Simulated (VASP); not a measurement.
MgF2: single point with r2SCAN

The system is MgF2.

```
Mg F
1.0
     4.93687    0.00000    0.00000
     0.00000    4.93687    0.00000
     0.00000    0.00000    4.93687
Mg F
4 8
Direct
  0.00000 0.50000 0.50000
  0.50000 0.50000 0.00000
  0.50000 0.00000 0.50000
  0.00000 0.00000 0.00000
  0.34040 0.15960 0.84040
  0.15960 0.84040 0.34040
  0.84040 0.34040 0.15960
  0.65960 0.65960 0.65960
  0.34040 0.34040 0.34040
  0.15960 0.65960 0.84040
  0.84040 0.15960 0.65960
  0.65960 0.84040 0.15960
```

The cell comes from a database or a generator and needn't be the stable form of this composition.

```json
{"Program": "VASP 6.6.1", "Task": "single point", "Functional": "r2SCAN", "Potentials or basis": "VASP PAW PBE potentials, release 64 (Mg, F)", "Cutoff": "520 eV", "k mesh": "4 × 4 × 4", "Occupations": "gaussian, width 0.02 eV", "Spin": "no spin polarisation"}
```

```json
{
 "Pressure": "-1.4 GPa",
 "Largest force": "0.008 eV/Å",
 "Band gap on the k mesh": "7.98 eV, direct"
}
```

Forces in eV/Å, atoms in the order of the input:
```
Mg   0.000  0.000  0.000
Mg   0.000  0.000  0.000
Mg   0.000  0.000  0.000
Mg   0.000  0.000  0.000
F    0.005 -0.005  0.005
F   -0.005  0.005  0.005
F    0.005  0.005 -0.005
F   -0.005 -0.005 -0.005
F    0.005  0.005  0.005
F   -0.005 -0.005  0.005
F    0.005 -0.005 -0.005
F   -0.005  0.005 -0.005
```

Levels at points of the mesh, in eV from the valence-band top:
```
           k point  band 28  band 29  band 30  band 31  band 32  band 33  band 34  band 35  band 36  band 37
(0.00, 0.00, 0.00)    -0.86    -0.30     0.00     0.00     0.00     7.98    13.78    13.78    13.78    14.84
(0.50, 0.00, 0.00)    -0.70    -0.30    -0.30    -0.07    -0.07    10.30    10.30    14.20    14.20    14.83
(0.50, 0.50, 0.00)    -0.89    -0.28    -0.28    -0.28    -0.28    11.91    11.91    11.91    11.91    14.81
(0.50, 0.50, 0.50)    -0.97    -0.51    -0.51    -0.51    -0.51    13.05    13.05    13.05    13.05    13.18
```

It took 3.2 min on 1 thread of Intel(R) Xeon(R) Platinum 8488C (Sapphire Rapids), on a shared host, peak memory 0.26 GiB.

Caveat: the PAW data sets were made with another functional, which shifts forces and pressure a little. r2SCAN opens gaps a little over a GGA but as a rule still falls short of measured ones.
